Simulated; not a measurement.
**Energy ranking of Mg2Ge structures**

Computed with DFT PBE, scalar-relativistic, plane waves, PAW. Settings: cutoff 420 eV, Γ-centred meshes no coarser than 0.19 Å⁻¹ for metals and 0.3 Å⁻¹ for insulators (2π included), Gaussian smearing.

These are static lattice energies at zero pressure. The comparison covers the computed candidates alone. For metals, differences of a few meV/atom aren't resolved. No run is spin-polarised.

```
#         started from         space group  atoms  V (Å³/atom)  ΔE (meV/atom)  gap on mesh (eV)
1        database cell     Fm-3m (No. 225)      3         22.1              0              0.17
2            Fe2P type     P-62m (No. 189)      9         20.4             58              0.00
3        database cell  P6_3/mmc (No. 194)      6         19.8            154              0.00
4  ThSi2 type, changed  I4_1/amd (No. 141)      6         21.6            266              0.00
```

The lowest structure: Space group Fm-3m (No. 225), cubic, a = 6.422 Å. Mg is coordinated by 4 Ge at 2.78 Å and 6 Mg at 3.21 Å; around Ge lie 8 Mg at 2.78 Å. Its energy against the elements is -0.275 eV/atom. Energies over the elements count from the lowest elemental structures computed at the same level, with no empirical corrections.

```
Mg Ge
1.0
     0.00000    3.21086    3.21086
     3.21086    0.00000    3.21086
     3.21086    3.21086    0.00000
Mg Ge
2 1
Direct
  0.25000 0.25000 0.25000
  0.75000 0.75000 0.75000
  0.00000 0.00000 0.00000
```

The second: Space group P-62m (No. 189), hexagonal, a = 7.165 Å, c = 4.133 Å. Around Mg on Wyckoff site f (3 atoms of the primitive cell) lie 4 Ge at 2.70–2.77 Å and 8 Mg at 3.18–3.28 Å; Mg on Wyckoff site g (3 atoms of the primitive cell) is coordinated by 5 Ge at 2.90–3.00 Å and 6 Mg at 3.18–3.28 Å; Ge on Wyckoff site c (2 atoms of the primitive cell) has 3 Mg at 2.70 Å and 6 Mg at 3.00 Å; Ge on Wyckoff site b (1 atom of the primitive cell) has 9 Mg at 2.77–2.90 Å.

(1) Which structure would take over first under pressure, if all were incompressible?

Answers

(1) Number 2, P-62m (No. 189), has the least ΔE/ΔV: 58 meV/atom over 22.07 − 20.42 Å³/atom, about 5.6 GPa. This crude estimate ignores compression.

Run times: 10 of the runs behind this (inputs of 2 to 9 atoms) needed 1.4 s to 13 min of wall time each (median 23 s), on one thread of various Arm Neoverse and Intel Xeon processors (where recorded). Launch command of the longest: `dft run input.yaml --threads 1 --pin off --max-ram 2560MiB --backend cpu --events-out ev --progress --plain --runs-dir out`. Some hosts were shared, so the times are rough. The program was a development build.
